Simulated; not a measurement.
The cell is COD entry 1537924, as deposited and not checked against the literature; nothing was relaxed.

Below is the log of a run of the program.

```
Yb: projections on atomic orbitals take those of the free atom 1s2 2s2 2p6 3s2 3p6 3d10 4s2 4p6 4d10 4f14 5s2 5p6 5d0 6s2, of charge +0.00 (hamiltonian.pseudopotentials.projection_atoms)
Pb: projections on atomic orbitals take those of the free atom 1s2 2s2 2p6 3s2 3p6 3d10 4s2 4p6 4d10 4f14 5s2 5p6 5d10 6s2 6p2, of charge +0.00 (hamiltonian.pseudopotentials.projection_atoms)
LAPW: plane waves up to 7.306 Å⁻¹, error target 1.0e-3 eV per atom; small_component_spin mean_spin; Yb in spheres of 1.798 Å, 34 of its electrons in bands, Dirac shells []; Pb in spheres of 1.578 Å, 36 of its electrons in bands, Dirac shells []
Engine: dft
Pseudopotentials: kind: all_electron
Pseudopotential: Yb, LAPW, valence charge 34, Koelling and Harmon's equation, gaussian nucleus
Pseudopotential: Pb, LAPW, valence charge 36, Koelling and Harmon's equation, gaussian nucleus
Functional definition: PBE
  parameter kappa = 0.804
  parameter beta = 0.06672455060314922
  exchange = pbe_x(kappa = kappa, mu = beta*pi^2/3)
  correlation = pbe_c(beta = beta)
Crystal: 2 atoms, lattice volume = 57.442 Å³
Basis set: ecut = 203.38461574352849 eV, 371 PW (Γ), exchange–correlation at level 2
Bands: 42, of which v1, the nominal top of the filled ones, is band 35 counted from 1 (34 counted from 0)
Symmetry: 16 space group operations
Space group: P4/mmm (ITA 123), of the structure as read, at distance tolerance 3.9e-5 Å
k-points: 75 of 648
Non-local potential: Yb, projectors of the file, none
Non-local potential: Pb, projectors of the file, none
Initial density: superposition of atomic densities (chi_scale 0.1, normalization cell)
Initial wavefunctions: plane waves of lowest kinetic energy (no species holds an atomic orbital)
Functional: x = pbe(κ = 0.804, μ = 0.2195149727645171), c = pbe(β = 0.06672455060314922)
iter 1 solved again at ethr=6.65e-3 eV; its pass at ethr=1.00e-1 eV (dr2=4.66e0 eV) is discarded
SCF iter   1: F=—  HF=-950613.699955 eV  |F-HF|=—  |Δ(HF+E_count)|=         —  Δρ=5.74e-2  dr2=4.66e0  ethr=6.65e-3  ⟨swp⟩=2.0  Hψ=18900  notcnv=0
preconditioner: auto → Kerker (q_TF=auto, 2.820 Å⁻¹)  [metal: Δε(μ)=0.003 eV  Ē_g=12.985 eV  σ=0.030 eV  W_gap=0.03  n_scr=18 (ndim 8)  ℏωp=29.4 eV  f_vac=0.000  D(μ)=35.81/eV (n_scr^D=1182)]
SCF iter   2: F=—  HF=-950684.739703 eV  |F-HF|=—  |Δ(HF+E_count)|=    7.10e1  Δρ=7.15e-2  dr2=8.84e0  ethr=6.65e-3  ⟨swp⟩=3.0  Hψ=9593  notcnv=0  recentre
iter 3 solved again at ethr=6.22e-4 eV; its pass at ethr=6.65e-3 eV (dr2=4.35e-1 eV) is discarded
SCF iter   3: F=—  HF=-950621.178418 eV  |F-HF|=—  |Δ(HF+E_count)|=    6.36e1  Δρ=1.77e-2  dr2=4.35e-1  ethr=6.22e-4  ⟨swp⟩=2.0  Hψ=15827  notcnv=0
SCF iter   4: F=—  HF=-950613.470276 eV  |F-HF|=—  |Δ(HF+E_count)|=    7.71e0  Δρ=1.22e-2  dr2=1.69e-1  ethr=6.22e-4  ⟨swp⟩=2.3  Hψ=9065  notcnv=0
SCF iter   5: F=—  HF=-950611.963433 eV  |F-HF|=—  |Δ(HF+E_count)|=    1.51e0  Δρ=8.66e-3  dr2=6.58e-2  ethr=2.41e-4  ⟨swp⟩=2.0  Hψ=9731  notcnv=0
SCF iter   6: F=—  HF=-950610.714484 eV  |F-HF|=—  |Δ(HF+E_count)|=         —  Δρ=3.82e-3  dr2=2.22e-2  ethr=9.40e-5  ⟨swp⟩=3.0  Hψ=10109  notcnv=0
the basis was enlarged: its passes take 264.6 KiB over the memory plan, 1 of 1 planned eigensolver slots
SCF iter   7: F=—  HF=-950611.647261 eV  |F-HF|=—  |Δ(HF+E_count)|=   9.33e-1  Δρ=2.83e-2  dr2=1.19e0  ethr=3.18e-5  ⟨swp⟩=3.0  Hψ=10535  notcnv=0  recentre
SCF iter   8: F=—  HF=-950610.800416 eV  |F-HF|=—  |Δ(HF+E_count)|=   8.47e-1  Δρ=7.31e-3  dr2=8.99e-2  ethr=3.18e-5  ⟨swp⟩=2.4  Hψ=9778  notcnv=0
SCF iter   9: F=—  HF=-950610.718008 eV  |F-HF|=—  |Δ(HF+E_count)|=   8.24e-2  Δρ=2.61e-3  dr2=8.05e-3  ethr=3.18e-5  ⟨swp⟩=2.0  Hψ=9170  notcnv=0
SCF iter  10: F=—  HF=-950610.730834 eV  |F-HF|=—  |Δ(HF+E_count)|=   1.28e-2  Δρ=2.72e-3  dr2=9.08e-3  ethr=1.15e-5  ⟨swp⟩=2.0  Hψ=9061  notcnv=0  recentre
SCF iter  11: F=—  HF=-950610.736615 eV  |F-HF|=—  |Δ(HF+E_count)|=   5.78e-3  Δρ=3.80e-3  dr2=2.34e-2  ethr=1.15e-5  ⟨swp⟩=2.2  Hψ=9799  notcnv=0
SCF iter  12: F=—  HF=-950610.710240 eV  |F-HF|=—  |Δ(HF+E_count)|=   2.64e-2  Δρ=5.70e-4  dr2=4.11e-4  ethr=1.15e-5  ⟨swp⟩=2.0  Hψ=8711  notcnv=0
SCF iter  13: F=—  HF=-950610.709721 eV  |F-HF|=—  |Δ(HF+E_count)|=   5.19e-4  Δρ=3.03e-4  dr2=1.03e-4  ethr=5.87e-7  ⟨swp⟩=2.0  Hψ=9589  notcnv=0
SCF iter  14: F=—  HF=-950610.709543 eV  |F-HF|=—  |Δ(HF+E_count)|=   1.78e-4  Δρ=8.57e-5  dr2=1.48e-5  ethr=1.47e-7  ⟨swp⟩=2.0  Hψ=9591  notcnv=0
SCF iter  15: F=—  HF=-950610.709539 eV  |F-HF|=—  |Δ(HF+E_count)|=   3.63e-6  Δρ=4.69e-5  dr2=4.38e-6  ethr=2.11e-8  ⟨swp⟩=2.0  Hψ=9591  notcnv=0
SCF iter  16: F=—  HF=-950610.709539 eV  |F-HF|=—  |Δ(HF+E_count)|=   2.86e-7  Δρ=4.62e-5  dr2=3.56e-6  ethr=6.25e-9  ⟨swp⟩=2.0  Hψ=9591  notcnv=0
SCF iter  17: F=—  HF=-950610.709534 eV  |F-HF|=—  |Δ(HF+E_count)|=   4.39e-6  Δρ=1.07e-5  dr2=1.16e-7  ethr=5.09e-9  ⟨swp⟩=2.0  Hψ=9591  notcnv=0
SCF iter  18: F=—  HF=-950610.709535 eV  |F-HF|=—  |Δ(HF+E_count)|=   1.64e-7  Δρ=9.27e-6  dr2=1.31e-7  ethr=1.66e-10  ⟨swp⟩=2.0  Hψ=9594  notcnv=0
SCF iter  19: F=-950610.709534 eV  HF=-950610.709534 eV  |F-HF|=7.74e-8  |Δ(HF+E_count)|=   1.93e-7  Δρ=1.95e-6  dr2=4.88e-9  ethr=1.66e-10  ⟨swp⟩=2.0  Hψ=9591  notcnv=0
SCF 1 converged in 19 iterations: F = -950610.709534 eV  dr2 = 4.88e-9
NSCF: frozen V_eff on 65 k-points
SCF converged after 19 iterations
Free energy (F): -950610.709534 eV
Harris-Foulkes:  -950610.709534 eV  (|F-HF|=7.74e-8)
Internal energy: -950610.705810 eV  (E = F + TS)
E sigma→0 (E₀):  -950610.707672 eV
Entropy (-TS):   -0.003725 eV (-1.862 meV/atom)
Fermi energy:    15.901252 eV
--- Per-component energies (eV) ---
  E_band       = -3643.053195
  E_kinetic    = 1077978.974162
  E_xc         = -18585.264058
  E_electrostatic = -2010004.415914  (all electrons and nuclei)
  E_smearing   = -0.003725  (= −TS)
  E_closure    = 0.000000  (closes the sum)
  E_atoms      = -950604.487561  (free atoms, spherical and without spin; not in F)
  Σ components = -950610.709534   (vs F -950610.709534, Δ=0.00e0)
  Basis errors (estimates in eV, not in F): energy 1.6e-4 per atom: plane waves 9.9e-5 (5.0e-5 summed), levels above the bands 6.9e-109, relativity 5.4e-8, radial functions 5.8e-5, core shells 3.4e-8; eigenvalues (radial functions only) 3.5e-6; not estimated: angular momenta, meshes, grids; target (lapw.basis_error) 1.0e-3; muffin-tin radii Yb 1.798 Å, Pb 1.578 Å
--- Forces (eV/Å), atoms counted from 1 ---
  atom   1  Yb    -0.00000000    -0.00000000     0.00000000
  atom   2  Pb     0.00000000    -0.00000000     0.00000000
  max |Σ_I F_I| component: 7.89e-31 eV/Å
--- Stress (GPa, compression-positive) ---
        0.980560       0.000000       0.000000
        0.000000       0.980560       0.000000
        0.000000       0.000000       0.631660
  P = ⅓ Tr σ = 0.8643 GPa (8.643 kbar)
--- Band table (eV; the first three rows and the last of 75) ---
  k-point 0: bands = ["-159.3267", "-159.3267", "-159.3244", "-159.3091", "-159.2962", "-123.3517", "-112.4002", "-112.4002", "-112.3865", "-112.3841", "-112.3726", "-112.3726", "-112.3677", "-65.1939", "-65.1939", "-65.1473", "-35.6839", "-8.0678", "-7.9773", "-7.9773", "-0.8413", "-0.7081", "-0.6429", "-0.6429", "-0.6360", "5.6689", "15.1771", "15.4886", "15.5167", "15.5167", "15.5270", "15.5270", "15.5465", "15.5821", "16.0890", "16.7847", "19.1213", "19.1213", "19.4644", "20.6833", "20.6833", "21.7964"]
  k-point 1: bands = ["-159.3267", "-159.3267", "-159.3244", "-159.3091", "-159.2962", "-123.3517", "-112.4002", "-112.4002", "-112.3865", "-112.3841", "-112.3726", "-112.3726", "-112.3677", "-65.1939", "-65.1939", "-65.1473", "-35.6839", "-8.0739", "-7.9774", "-7.9774", "-0.8409", "-0.7032", "-0.6422", "-0.6422", "-0.6359", "5.7764", "13.9790", "15.4872", "15.5199", "15.5199", "15.5276", "15.5313", "15.5313", "15.5468", "16.8027", "17.1881", "18.7408", "18.7408", "19.9635", "21.2407", "21.2407", "21.7889"]
  k-point 2: bands = ["-159.3267", "-159.3267", "-159.3244", "-159.3091", "-159.2962", "-123.3517", "-112.4002", "-112.4002", "-112.3865", "-112.3841", "-112.3726", "-112.3726", "-112.3677", "-65.1939", "-65.1939", "-65.1473", "-35.6837", "-8.0887", "-7.9776", "-7.9776", "-0.8399", "-0.6914", "-0.6404", "-0.6404", "-0.6355", "6.0663", "12.5501", "15.4840", "15.5177", "15.5238", "15.5238", "15.5472", "15.5472", "15.5476", "16.8475", "18.1861", "18.1861", "18.2337", "21.3034", "21.7710", "22.3233", "22.3233"]
  k-point 74: bands = ["-159.3267", "-159.3267", "-159.3244", "-159.3091", "-159.2962", "-123.3517", "-112.4002", "-112.4002", "-112.3865", "-112.3841", "-112.3726", "-112.3726", "-112.3677", "-65.1949", "-65.1949", "-65.1472", "-35.6671", "-8.1927", "-8.1924", "-8.0462", "-0.7643", "-0.7003", "-0.6980", "-0.5561", "-0.5259", "9.1262", "13.4743", "13.6310", "13.7194", "15.5145", "15.5161", "15.5467", "15.5538", "15.5545", "15.5811", "15.5926", "19.0881", "19.4118", "19.5501", "20.3805", "23.1160", "23.2277"]
--- Löwdin populations: 2 sites ---
  site symbol       q [e]
     0     Yb     69.9732
     1     Pb     81.9988
  spilling = 0.000184 (of n_electrons = 152.000000)
```

The cell and starting positions:

```
CELL_PARAMETERS angstrom
3.59564 0.00000 0.00000
0.00000 3.59564 0.00000
0.00000 0.00000 4.44300
ATOMIC_POSITIONS crystal
Yb 0.50000 0.50000 0.50000
Pb 0.00000 0.00000 0.00000
```

Parts of the input that the log doesn't repeat:

```yaml
  band_path:
    path:
      - [0.0, 0.0, 0.0]
      - [0.0, 0.5, 0.0]
      - [0.5, 0.5, 0.0]
      - [0.0, 0.0, 0.0]
      - [0.0, 0.0, 0.5]
      - [0.0, 0.5, 0.5]
      - [0.5, 0.5, 0.5]
      - [0.0, 0.0, 0.5]
      - [0.0, 0.5, 0.0]
    npoints: 8
output:
  forces: true
  stress: true
  eigenvalues: true
  fatbands: true
  populations: true
  dos: { projected: true, de: 0.2, e_range: [-14, 8] }
```

Question: Write the input that produced this log.

Answer: 
```yaml
crystal:
  lattice:
    - [3.5956379823, 0.0, 0.0]
    - [0.0, 3.5956379823, 0.0]
    - [0.0, 0.0, 4.443]
  atoms:
    - { symbol: Yb, position: [0.5, 0.5, 0.5] }
    - { symbol: Pb, position: [0.0, 0.0, 0.0] }
kpoints:
  mp_grid: { grid: [9, 9, 8] }
  band_path:
    path:
      - [0.0, 0.0, 0.0]
      - [0.0, 0.5, 0.0]
      - [0.5, 0.5, 0.0]
      - [0.0, 0.0, 0.0]
      - [0.0, 0.0, 0.5]
      - [0.0, 0.5, 0.5]
      - [0.5, 0.5, 0.5]
      - [0.0, 0.0, 0.5]
      - [0.0, 0.5, 0.0]
    npoints: 8
scf:
  occupations: { method: fermi_dirac, width: 0.03 }
hamiltonian:
  xc: pbe
  pseudopotentials: { kind: all_electron, lapw: { basis_error: 0.001 } }
output:
  forces: true
  stress: true
  eigenvalues: true
  fatbands: true
  populations: true
  dos: { projected: true, de: 0.2, e_range: [-14, 8] }
```
This is the input that was run; digits and keys that the log doesn't show could differ in an equivalent one.

Run time: the run behind this (2 atoms in its input) took 51 s on one thread (processor not recorded). The program was a development build.
